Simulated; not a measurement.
**BeTe (database structure): how the settings move a single-point run**

Aim: see which settings change the result for BeTe (database structure), by how much, and at what cost.

The COD entry's cell or inner coordinates are ideal or old and differ from later refinements, so a difference from it is no clean test against experiment.

Method: reference: DFT r2SCAN, plane waves, PAW, scalar-relativistic, no spin polarisation.

## (1) The structure to begin with

Symmetry: F-43m, No. 216, cubic system. Conventional cell: a = 5.546 Å, b = 5.546 Å, c = 5.546 Å, α = 90.00°, β = 90.00°, γ = 90.00°. Be (site symmetry -43m) has 4 Te at 2.40 Å as nearest neighbours. Te (site symmetry -43m) has 4 Be at 2.40 Å as nearest neighbours.

Coordinates:

```
Be Te
1.0
     0.00000    2.77312    2.77312
     2.77312    0.00000    2.77312
     2.77312    2.77312    0.00000
Be Te
1 1
Direct
  0.00000 0.00000 0.00000
  0.25000 0.25000 0.25000
```

## (2) Baseline

The input, input.yaml:

```yaml
crystal:
  lattice:
    - [0.0, 2.773125, 2.773125]
    - [2.773125, 0.0, 2.773125]
    - [2.773125, 2.773125, 0.0]
  atoms:
    - { symbol: Be, position: [0.0, 0.0, 0.0] }
    - { symbol: Te, position: [0.25, 0.25, 0.25] }
  symmetry: { tolerance: 0.0003 }
kpoints:
  mp_grid: { grid: [6, 6, 6], shift: [0, 0, 0] }
magnetization:
  spin_polarized: false
scf:
  occupations: { method: gaussian, width: 0.0217 }
hamiltonian:
  pseudopotentials: { kind: paw }
  xc: r2scan
basis:
  ecutwfc: 500
output:
  forces: true
  stress: true
  eigenvalues: true
```

Launch:

```
> dft run input.yaml --threads 1 --pin off --max-ram 2560MiB --backend cpu --events-out ev --progress --plain --runs-dir out
```

## (3) Variant: mp_grid.grid [5, 5, 5], accuracy low

input.yaml: that of step 2 with these lines changed.

```diff
@@ -10,3 +10,3 @@
 kpoints:
-  mp_grid: { grid: [6, 6, 6], shift: [0, 0, 0] }
+  mp_grid: { grid: [5, 5, 5], shift: [0, 0, 0] }
 magnetization:
@@ -24 +24,2 @@
   eigenvalues: true
+accuracy: low
```

## (4) Changed: mp_grid.grid [2, 2, 2], scf.algorithm direct_min

input.yaml: that of step 2 with these lines changed.

```diff
@@ -10,3 +10,3 @@
 kpoints:
-  mp_grid: { grid: [6, 6, 6], shift: [0, 0, 0] }
+  mp_grid: { grid: [2, 2, 2], shift: [0, 0, 0] }
 magnetization:
@@ -15,2 +15,3 @@
   occupations: { method: gaussian, width: 0.0217 }
+  algorithm: direct_min
 hamiltonian:
```

## (5) Variant: n_extra_bands 2, xc pbe

input.yaml: that of step 2 with these lines changed.

```diff
@@ -15,5 +15,6 @@
   occupations: { method: gaussian, width: 0.0217 }
+  n_extra_bands: 2
 hamiltonian:
   pseudopotentials: { kind: paw }
-  xc: r2scan
+  xc: pbe
 basis:
@@ -24 +25,5 @@
   eigenvalues: true
+  write_density: true
+  write_potential: true
+  elf: true
+  volumetric_format: npy
```

## (6) Changing settings: spin_polarized true, chi_scale 0.0, accuracy high

input.yaml: that of step 2 with these lines changed.

```diff
@@ -12,5 +12,6 @@
 magnetization:
-  spin_polarized: false
+  spin_polarized: true
 scf:
   occupations: { method: gaussian, width: 0.0217 }
+  initial_density: { chi_scale: 0.0 }
 hamiltonian:
@@ -24 +25,2 @@
   eigenvalues: true
+accuracy: high
```

Before running it: what results should come out? Wanted: for each run, ending; energy change; pressure; gap; force.

The runs gave:

| run | ending | energy change | pressure (GPa) | gap (eV) | force (eV/Å) | cycles | time |
| --- | --- | --- | --- | --- | --- | --- | --- |
| reference | converged | 0 | 4.0 | 2.23 | 0.00 | 6 | 2.7 s |
| 1: mp_grid.grid [5, 5, 5], accuracy low | converged | +7.7 meV/atom | 4.1 | 2.34 | 0.00 | 6 | 1.9 s |
| 2: mp_grid.grid [2, 2, 2], scf.algorithm direct_min | converged | +895.6 meV/atom | 12.5 | 2.14 | 0.00 | 5 | 2.6 s |
| 3: n_extra_bands 2, xc pbe | converged | not comparable | 4.1 | 1.87 | 0.00 | 7 | 1.7 s |
| 4: spin_polarized true, chi_scale 0.0, accuracy high | converged | 0.0 meV/atom | 4.0 | 2.23 | 0.00 | 10 | 5.9 s |

Times don't compare one to one where runs were asked for different outputs or read a saved state (see the inputs); cycles may leave out searches for a lower state.

Residual by cycle in the longest SCF loop of each run; runs are numbered as in the table. The quantity is the density residual dr2, in eV.

| cycle | reference | run 1 | run 2 | run 3 | run 4 |
| --- | --- | --- | --- | --- | --- |
| 1 | 0.00869 | 0.00975 | 0.119 | 9.0e-5 | 0.421 |
| 2 | 0.00103 | 0.00103 | 0.00901 | 7.4e-5 | 0.435 |
| 3 | 7.7e-5 | 1.1e-4 | 1.4e-4 | 1.6e-5 | 0.164 |
| 4 | 4.1e-6 | 3.9e-6 | 1.9e-7 | 2.2e-6 | 0.0695 |
| 5 | 1.4e-7 | 1.4e-7 | 1.4e-9 | 5.2e-6 | 5.3e-4 |
| 6 | 3.4e-9 | 2.8e-9 | - | 1.6e-6 | 3.3e-5 |
| 7 | - | - | - | 5.2e-8 | 8.8e-7 |
| 8 | - | - | - | - | 2.8e-8 |
| 9 | - | - | - | - | 3.7e-10 |
| 10 | - | - | - | - | 2.7e-12 |

**Reading.** Of the converged runs whose energies compare with the reference's, «mp_grid.grid [2, 2, 2], scf.algorithm direct_min» moves the energy most (+895.6 meV/atom) and «spin_polarized true, chi_scale 0.0, accuracy high» least (0.0 meV/atom). The gap of the reference lacks spin-orbit coupling, though the cell holds Te.

The gaps are Kohn-Sham values of a semilocal functional, not quasiparticle or optical gaps. Such gaps usually fall short of the measured ones; spin-orbit coupling, left out here, narrows gaps with Te, so the two errors partly cancel.

**Sources of the measured values.**

The cubic cell edge of zincblende BeTe is given as 5.627 Å, an experimental value quoted from earlier work [1], and as 5.626 Å in reference works [2, 3], one of which places it at room temperature [3]. Either serves to check a calculated lattice constant, though not at the level of the last digit. A compiled Be–Te bond length of 2.41 Å [4] is an old value, about 0.03 Å shorter than the cell edge implies, and the cell edge is the better reference.

Two experimental values of the absolute gap, 2.7 and 2.8 eV, are quoted from earlier work [1]. The gap is identified as indirect, with the conduction band minimum at X, on the strength of a band-structure calculation [1]. A calculation without spin-orbit coupling places the valence band maximum too low, and so overestimates this gap by roughly 0.3 eV relative to one that includes it.

Angle-resolved photoemission on a 100 nm film grown by molecular beam epitaxy on GaAs(100), with a Te-rich (2×1) surface, gives two energies relative to the valence band maximum. A peak near −1 eV is assigned, with the help of calculated spectra, to the split-off band close to Γ [1]; it approximates the spin-orbit splitting there. A non-dispersive peak at −5.5 eV is attributed to a high density of states near X in the lower valence bands [1], and is better compared with a density of states than with a single band energy.

Sources

[1] "The band structure of BeTe - a combined experimental and theoretical study" (1997, arXiv:cond-mat/9712266)
[2] a printed reference work, on cubic zinc sulfide structure type and related compounds
[3] a printed reference work, on general properties of tetrahedral semiconductors
[4] a printed reference work, on covalent radii and interatomic distances in crystals

Timing: 5 timed runs behind this (inputs of 2 atoms) needed 1.7 to 5.9 s of wall time each (median 2.6 s), on one thread of Arm Neoverse V1. The hosts were shared with other jobs. The program was a development build.
